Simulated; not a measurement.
ZnSO₄ — Zn-67 nuclear quadrupole resonance

Cell: an entry of the Crystallography Open Database (COD), taken as it stands.

Space group Pnma (No. 62); a = 8.6040, b = 6.7460, c = 4.7740 Å.

| site | Wyckoff | site symmetry | x | y | z |
| --- | --- | --- | --- | --- | --- |
| Zn | 4a | -1 | 0.0000 | 0.0000 | 0.0000 |
| S | 4c | .m. | 0.1803 | 0.2500 | 0.4666 |
| O9 | 4c | .m. | 0.1279 | 0.2500 | 0.7622 |
| O13 | 4c | .m. | 0.3545 | 0.2500 | 0.4522 |
| O17 | 8d | 1 | 0.1267 | 0.0689 | 0.3295 |

One atom of each set is listed.

The numbers come from a DFT calculation (PBE, plane waves and PAW, scalar-relativistic, 420 eV cutoff, Γ-centred 3×3×4 k-points, Fermi–Dirac smearing 0.02 eV).

Zn-67: I = 5/2, Q = 122.0 mb (year-2017 value). Static lattice, zero field.

**Question.** Predict the zero-field Zn-67 lines of each site.

**Answer.** For I = 5/2 and η = 0 the lines are 3|C_Q|/20 and twice that; η pulls their ratio below 2. At large η the states mix, and weaker lines appear at sums of the main ones; lines under 5 % of the strongest are left out.

```tsv
site	atoms	V_zz (10²¹ V/m²)	C_Q (MHz)	η	line frequencies (MHz)
Zn	4	7.16	21.1	0.83	4.96, 5.75, 10.7
```

The calculated pressure of 7 GPa (PBE) comes partly from the unrelaxed atoms: it is 3.2 GPa once they are relaxed in the same cell. The largest force is 1.0 eV/Å, so the atoms aren't at the calculated equilibrium and relaxing them would move these values.

Hardware: 1 thread of Arm Neoverse V2 (aarch64; 8 cores open to the job, memory cap 3.0 GiB, no GPU), a shared host with a load of 0.3 a core. Wall time 31 s, CPU time 31 s, peak memory 0.71 GiB.
